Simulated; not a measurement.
Input and command of a calculation (plane waves; scalar-relativistic PAW potentials unless the input names others):

```yaml
crystal:
  lattice:
    - [3.166266688, 0.0, 0.0]
    - [0.0, 2.887338688, 0.0]
    - [0.0, 0.0, 2.887338688]
  atoms:
    - { symbol: Mg, position: [-0.0096799174, 0.0, 0.0] }
    - { symbol: Rh, position: [0.5096799174, 0.5, 0.5] }
basis:
  ecutwfc: 420
kpoints:
  mp_grid: { grid: [12, 12, 12] }
hamiltonian:
  xc: pbe
  hubbard: { sites: [{ species: Rh, l: d, u_eff: 20.0 }] }
scf:
  occupations: { method: gaussian, width: 0.1 }
  max_iter: 50
output:
  forces: true
  eigenvalues: true
  stress: true
```

```bash
dft run input.yaml --threads 1 --pin off --max-ram 1331MiB --backend cpu --events-out ev --progress --plain --runs-dir out
```

Abridged log:
```
Basis set: ecut = 420 eV, 495 PW (Γ), exchange–correlation on 48×40×40 points (8 copies of the dense FFT grid, shifted against one another)
Bands: 18, of which v1, the nominal top of the filled ones, is band 14 counted from 1 (13 counted from 0)
Symmetry: 8 space group operations
k-points: 196 of 1728 (time reversal used)
SCF iter   1: F=—  HF=-8318.652422 eV  |F-HF|=—  |Δ(HF+E_count)|=         —  Δρ=4.03e-2  dr2=1.98e-1  ethr=7.33e-4  ⟨swp⟩=1.0  Hψ=22172  notcnv=0
SCF iter   2: F=—  HF=-8320.398755 eV  |F-HF|=—  |Δ(HF+E_count)|=    1.75e0  Δρ=2.42e-2  dr2=1.98e-1  ethr=7.32e-4  ⟨swp⟩=2.4  Hψ=6167  notcnv=0
SCF iter   3: F=—  HF=-8321.304486 eV  |F-HF|=—  |Δ(HF+E_count)|=   9.06e-1  Δρ=5.21e-2  dr2=7.66e-1  ethr=7.32e-4  ⟨swp⟩=3.1  Hψ=8485  notcnv=0  defer=79
SCF iter   4: F=—  HF=-8321.075645 eV  |F-HF|=—  |Δ(HF+E_count)|=   2.29e-1  Δρ=1.85e-3  dr2=3.92e-4  ethr=7.32e-4  ⟨swp⟩=2.5  Hψ=6949  notcnv=0  defer=89
SCF iter   5: F=—  HF=-8321.075608 eV  |F-HF|=—  |Δ(HF+E_count)|=   3.68e-5  Δρ=6.62e-4  dr2=8.48e-5  ethr=1.45e-6  ⟨swp⟩=2.0  Hψ=6684  notcnv=0  defer=88
SCF iter   6: F=—  HF=-8321.075618 eV  |F-HF|=—  |Δ(HF+E_count)|=   1.03e-5  Δρ=1.61e-4  dr2=3.82e-6  ethr=3.14e-7  ⟨swp⟩=2.0  Hψ=4516  notcnv=0  defer=87
SCF iter   7: F=—  HF=-8321.075619 eV  |F-HF|=—  |Δ(HF+E_count)|=   7.41e-7  Δρ=4.04e-5  dr2=5.84e-7  ethr=1.42e-8  ⟨swp⟩=2.3  Hψ=5048  notcnv=0  defer=87
SCF iter   8: F=-8321.075619 eV  HF=-8321.075619 eV  |F-HF|=1.21e-9  |Δ(HF+E_count)|=   1.52e-7  Δρ=3.72e-6  dr2=1.93e-9  ethr=3.70e-10  ⟨swp⟩=6.6  Hψ=15090  notcnv=0
SCF 1 converged in 8 iterations: F = -8321.075619 eV  dr2 = 1.93e-9
SCF converged after 8 iterations
Free energy (F): -8321.075619 eV
Harris-Foulkes:  -8321.075619 eV  (|F-HF|=1.21e-9)
Internal energy: -8321.074277 eV  (E = F + TS)
E sigma→0 (E₀):  -8321.074948 eV
Entropy (-TS):   -0.001343 eV (-0.671 meV/atom)
Fermi energy:    14.319591 eV
--- Forces (eV/Å), atoms counted from 1 ---
  atom   1  Mg     0.31391503     0.00000000     0.00000000
  atom   2  Rh    -0.31391662     0.00000000     0.00000000
--- Stress (GPa, compression-positive) ---
        4.177778       0.000000       0.000000
        0.000000      22.294991       0.000000
        0.000000       0.000000      22.294991
  P = ⅓ Tr σ = 16.2559 GPa (162.559 kbar)
Occupation matrices written to <dir>
```

Problem. Find the fault.

Solution. The fault is an enormous or negative U (hamiltonian.hubbard: not typed → {"sites": [{"species": "Rh", "l": "d", "u_eff": 20.0}]}, the first being the value of the sound run). Setting it back cures it. The run converged all the same, with an energy at zero smearing 3.1 eV/atom above the reference's (the Hamiltonian itself differs), pressure 16.26 GPa, largest force 0.314 eV/Å, no gap on the mesh, so convergence alone doesn't show that an input is right. A reference run from the same start on usual settings converged with pressure 23.52 GPa, largest force 0.561 eV/Å, no gap on the mesh.

Timing: of two timed runs behind this (inputs of 2 atoms), the shorter needed 16 s of wall time and the longer 25 s, on one thread (processor not recorded). Among them: PBE single point, 16 s. The program was a development build.
